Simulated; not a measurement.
ZnCl2 (started from an entry of an open crystallographic database), relaxed with r2SCAN+rVV10 in a plane-wave code. Space group R-3m (No. 166), trigonal; a = 3.535 Å, c = 17.427 Å in the conventional setting, 20.95 Å³ an atom. Zn is surrounded by 6 Cl at 2.45 Å; Cl is surrounded by 3 Zn at 2.45 Å.

The axes x, y and z are those of this cell:
```
Zn Cl
1.0
     1.76727    1.02033    5.80912
    -1.76727    1.02033    5.80912
     0.00000   -2.04067    5.80912
Zn Cl
1 2
Direct
  0.00000 0.00000 0.00000
  0.25512 0.25512 0.25512
  0.74488 0.74488 0.74488
```

Unstrained: r2SCAN gives an indirect gap of 4.993 eV, from k = (0.328, 0.458, 0.458) to F; the least direct gap is 5.059 eV at F. A second conduction valley, at Γ, lies only 36 meV higher, so their order isn't settled. The HSE06 gap is indirect, 5.849 eV (k = (0.328, 0.458, 0.458) to Γ), below the direct gap of 5.971 eV at Γ. Meshes: r2SCAN 8×8×8, HSE06 6×6×6. Strains are changes of length per length. After each strain the atoms were relaxed again with r2SCAN+rVV10 within the symmetry that the strain leaves, so tilts or polar shifts that break it weren't tested; points keep the names that they have in the unstrained zone. Spin-unpolarised throughout; all numbers are computed.

Question: Apply epitaxial -1.72 % in the xy plane, free normal strain +1.09 %. How far does the gap move, against the unstrained cell?

Answer: r2SCAN: the gap goes from 4.993 to 4.942 eV (-0.051 eV); the edges go from (0.328, 0.458, 0.458) → F to (0.448, 0.490, 0.490) → F.

Question: Apply biaxial +2.56 % in x and y, z held. How far does the gap move, against the unstrained cell?

Answer: r2SCAN: the gap goes from 4.993 to 4.752 eV (-0.241 eV); the edges go from (0.328, 0.458, 0.458) → F to (-0.005, 0.182, -0.188) → Γ.

Where an edge lies off the special points, it is a point of the mesh or the k point where a search put PBE's edge or least direct gap, reused for the other functionals, whose own edges may lie a little apart.

Coordinates of k points refer to the reciprocal vectors of the primitive cell of the runs.

Run times: 8 timed runs behind this (inputs of 3 atoms) took 3.6 s to 3.8 min of wall time each (median 12 s), on 2 to 4 threads of Arm Neoverse N1 (where recorded). Of these: PBE band structure, 3.6 s on 2 threads; r2SCAN single point (3 runs), 6.5 to 7.4 s each on 2 to 4 threads; r2SCAN+rVV10 relaxation, 37 s on 2 threads; HSE06 single point, 3.8 min on 2 threads. Launch command of the longest: `dft run input.yaml --threads 2 --pin off --max-ram 2211MiB --backend cpu --events-out ev --progress --plain --runs-dir out`. Each time covers all that its run computed. Some hosts were shared, so the times are rough. The program was a development build.
